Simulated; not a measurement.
Input and command of a plane-wave DFT calculation:

```yaml
crystal:
  lattice:
    - [0.0, 3.152625, 3.0025]
    - [3.152625, 0.0, 3.0025]
    - [3.152625, 3.152625, 0.0]
  atoms:
    - { symbol: Li, position: [0.25, 0.25, 0.25] }
    - { symbol: Li, position: [0.75, 0.75, 0.75] }
    - { symbol: Se, position: [0.0, 0.0, 0.0] }
basis:
  ecutwfc: 420
kpoints:
  mp_grid: { grid: [8, 8, 8] }
hamiltonian:
  xc: pbe
scf:
  occupations: { method: gaussian, width: 0.05 }
output:
  forces: true
  stress: true
  eigenvalues: true
  write_density: true
  write_potential: true
  elf: true
  volumetric_format: npy
```

```bash
dft run input.yaml --threads 1 --pin off --max-ram 2560MiB --backend cpu --events-out ev --progress --plain --runs-dir out
```

Processor: Intel(R) Xeon(R) 6975P-C (Granite Rapids), 1 thread, on a host shared with other jobs.

Question: How long does it run, and how much memory does it take?

Answer: About 2 s on 1 thread of Intel(R) Xeon(R) 6975P-C (Granite Rapids), with other jobs on the host, peak memory 0.4 GiB. It solves 15 bands at 59 k points (the mesh reduced by symmetry) with about 1187 plane waves, in 6 SCF iterations.
